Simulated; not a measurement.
Runs of the program on SrCu2As2. Symmetry: I4/mmm, No. 139, tetragonal system. Conventional cell: a = 4.186 Å, b = 4.186 Å, c = 10.822 Å, α = 90.00°, β = 90.00°, γ = 90.00°. Sr (site symmetry 4/mmm) has 8 As at 3.28 Å and 8 Cu at 3.42 Å as nearest neighbours. As (site symmetry 4mm) has 4 Cu at 2.46 Å and 1 As at 2.81 Å as nearest neighbours. Around Cu (site symmetry -4m2) lie 4 As at 2.46 Å. The cell is a database's computed one.

| level | U | hubbard projectors | double counting | gap on the mesh (eV) | pressure (GPa) | relaxed volume (Å³/atom) |
| --- | --- | --- | --- | --- | --- | --- |
| PBEsol+U | Cu d U = 2 eV | ortho-atomic (the default) | fll (the default) | none | 0.0 | (b) |
| PBEsol+U | Cu d U = 3 eV | ortho-atomic (the default) | fll (the default) | none | 0.0 | 18.44 |
| revPBE | - | - | - | none | 0.0 | 20.00 |
| PBEsol | - | - | - | none | 0.0 | 18.45 |
| revPBE+D3(BJ) | - | - | - | none | 0.0 | (a) |
| revPBE+D4 | - | - | - | none | 0.0 | 18.54 |

Alike in all rows: task relaxation of cell and atoms; potentials or basis built-in PAW; no spin polarisation; cell relaxed; k mesh 7 × 7 × 7; cutoff (eV) 420; smearing fermi-dirac 0.05 eV.

**Question.** Fill in the values left out.

**Answer.** (a) 18.01; (b) 18.42.

Caveats: the plane-wave basis is chosen anew once the cell has moved, so the energies of steps on either side of that aren't comparable; the PAW data sets come from PBE, with cores solved anew for the run's functional, which leaves a small shift of forces and pressure; U without spin polarisation on a metal has little footing (some runs); the U is typed as a test and isn't derived for this compound (some runs); pairwise dispersion overbinds metals, which lowers pressure and volume (some runs).

A k mesh can miss the band edges, and the runs leave out spin-orbit coupling on As, Sr.

A gap of «none» marks a metal or a gap under the smearing width.

Wall-clock times with 5 atoms in the input: revPBE+D3(BJ) cell relaxation, 50 s; PBEsol cell relaxation, 51 s; revPBE cell relaxation, 52 s; PBEsol+U cell relaxation (2 runs), 52 to 58 s each; revPBE+D4 cell relaxation, 58 s. They ran on 2 threads of Arm Neoverse V1. Launch command: `dft run input.yaml --threads 2 --pin off --max-ram 5632MiB --backend cpu --events-out ev --progress --plain --runs-dir out`. Each time covers all that its run computed. The hosts were shared, so the times are rough. The program was a development build.
